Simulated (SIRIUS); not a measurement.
**SnS under changes of volume**

One of the cells (24.877 Å³/atom); the others are scaled copies at fixed shape and fractional positions:

```xyz
2
Lattice="0.0000 2.9192 2.9192 2.9192 0.0000 2.9192 2.9192 2.9192 0.0000" Properties=species:S:1:pos:R:3 pbc="T T T"
Sn    2.9192    2.9192    2.9192
S     0.0000    0.0000    0.0000
```

Measurements of this composition are mostly on another form, of space group No. 62.

```yaml
Program: SIRIUS 7.10.0
Functional: PBEsol
Potentials_or_basis: PseudoDojo 0.4.1 PBEsol standard (scalar relativistic)
Cutoff: 983 eV
Density_cutoff: 3932 eV
k_mesh: 8 × 8 × 8
Occupations: fermi-dirac, width 0.05 eV
Spin: no spin polarisation
```

| volume (Å³/atom) | energy over the lowest point (meV/atom) | pressure (GPa) | gap on the mesh (eV) |
| --- | --- | --- | --- |
| 22.926 | ? | ? | ? |
| 23.413 | 0.07 | 0.7 | 0.71 |
| 23.901 | 0.00 | -0.6 | 0.68 |
| 24.877 | 10.50 | -2.8 | 0.62 |
| 25.365 | 20.38 | -3.7 | 0.53 |
| 25.852 | 32.95 | -4.5 | 0.44 |

Task: What does the run at 22.926 Å³/atom give?

Result: Energy over the lowest point 4.21 meV/atom; pressure 2.1 GPa; gap on the mesh 0.73 eV.

Worked out: A Birch-Murnaghan fit of order 3 (a polynomial in V^(-2/3)) to the other rows has its minimum at 23.66 Å³/atom with B0 = V·E''(V) = 61 GPa and B' = 3.9. It gives 4.18 meV/atom at 22.926 Å³/atom, against the run's 4.21, and -dE/dV = 2.1 GPa, against 2.1. A parabola through the other rows of the gap, of slope 1.29 eV per unit of ln V there, extrapolates to 0.69 eV, against the run's 0.73.

Energies are extrapolated to zero smearing.

Caveats: spin-orbit coupling is left out, which moves the levels of the heavy elements.

A mesh can miss the band edges.

Time and hardware: 6 timed runs behind this (PBEsol single point; inputs of 2 atoms) took 43 to 47 s of wall time each (median 45 s), on one thread of Arm Neoverse V1. The hosts were shared with other jobs.
